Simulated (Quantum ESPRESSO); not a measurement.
NaTiO2: projected density of states with PBEsol+U

NaTiO2:

```
CELL_PARAMETERS angstrom
1.50659 0.86983 5.39905
-1.50659 0.86983 5.39905
0.00000 -1.73966 5.39905
ATOMIC_POSITIONS crystal
Ti 0.50000 0.50000 0.50000
Na 0.00000 0.00000 0.00000
O 0.23620 0.23620 0.23620
O 0.76380 0.76380 0.76380
```

The cell comes from a database or a generator and needn't be the stable form of this composition.

- Program: Quantum ESPRESSO 7.5
- Task: projected density of states
- Functional: PBEsol
- Potentials or basis: GBRV 1.5 PBEsol
- Cutoff: 612 eV
- Density cutoff: 4898 eV
- k mesh: 8 × 8 × 8
- Occupations: fermi-dirac, width 0.05 eV
- Spin: no spin polarisation
- Hubbard terms: Ti d U = 5 eV
- Hubbard projectors: ortho-atomic
- Mixing beta: 0.3
- Most SCF iterations: 120
- SCF threshold: 8e-10 Ry
- Dos occupations: tetrahedra_opt

```json
{"Pressure": "0.3 GPa", "Largest force": "0.091 eV/Å", "Band gap on the k mesh": "none (metal or under the smearing width)", "Loewdin charges": "Ti +1.44; Na +0.71; O -0.98 e"}
```

Forces on the atoms (eV/Å):
```
Ti   0.000  0.000  0.000
Na   0.000  0.000  0.000
O    0.000  0.000  0.091
O    0.000  0.000 -0.091
```

Stress tensor (GPa, compression positive):
```
-1.36  0.00  0.00
 0.00 -1.36  0.00
 0.00  0.00  3.67
```

Levels at points of the mesh, in eV from the Fermi level:
| k point | band 14 | band 15 | band 16 | band 17 | band 18 | band 19 | band 20 | band 21 |
| --- | --- | --- | --- | --- | --- | --- | --- | --- |
| (0.00, 0.00, 0.00) | -4.63 | -4.18 | -4.18 | 0.21 | 0.21 | 0.77 | 1.42 | 3.02 |
| (0.00, 0.00, -0.50) | -5.95 | -5.41 | -5.02 | -0.44 | 1.48 | 1.49 | 3.09 | 3.30 |
| (0.00, -0.50, -0.50) | -5.84 | -5.15 | -5.03 | -0.70 | 1.49 | 1.50 | 3.30 | 3.32 |
| (-0.50, -0.50, -0.50) | -5.90 | -4.25 | -4.25 | 0.22 | 0.22 | 0.82 | 3.07 | 3.07 |

States per cell in windows of 1 eV (zero at the Fermi level; states under -8 eV left out):
```
from (eV)  total  Ti#1 d wfc4  O#3 p wfc2  O#4 p wfc2  Na#2 s wfc3  Ti#1 s wfc3  O#3 s wfc1
     -8.0   2.99         0.32        1.16        1.16         0.09         0.15        0.02
     -7.0   3.03         0.42        1.23        1.23         0.03         0.04        0.01
     -6.0   3.64         0.26        1.63        1.63         0.02         0.02        0.01
     -5.0   1.43         0.04        0.68        0.68         0.01         0.00        0.00
     -4.0   0.00         0.00        0.00        0.00         0.00         0.00        0.00
     -3.0   0.00         0.00        0.00        0.00         0.00         0.00        0.00
     -2.0   0.00         0.00        0.00        0.00         0.00         0.00        0.00
     -1.0   1.09         0.93        0.05        0.05         0.01         0.01        0.00
      0.0   2.58         2.28        0.12        0.12         0.01         0.01        0.00
      1.0   1.91         1.68        0.06        0.06         0.06         0.01        0.02
      2.0   2.54         1.76        0.18        0.18         0.21         0.02        0.06
      3.0   1.49         1.02        0.13        0.13         0.08         0.02        0.03
      4.0   0.64         0.08        0.05        0.05         0.25         0.06        0.02
      5.0   0.99         0.07        0.05        0.05         0.32         0.11        0.01
      6.0   0.95         0.02        0.03        0.03         0.12         0.19        0.01
      7.0   1.60         0.03        0.04        0.04         0.23         0.22        0.01
```

Eigenvalues of the final occupation matrices:
```tsv
site	spin	trace	eigenvalues
Ti 1 3d	each	1.07	0.19 0.19 0.23 0.23 0.23
```

It took 2.9 min on 2 MPI ranks on Arm Neoverse V2 (shared host), peak memory 0.34 GiB a rank.

Caveat: an odd number of electrons without spin polarisation forces a metal; a magnetic or distorted state may lie lower; U without spin polarisation on a metal has little footing.
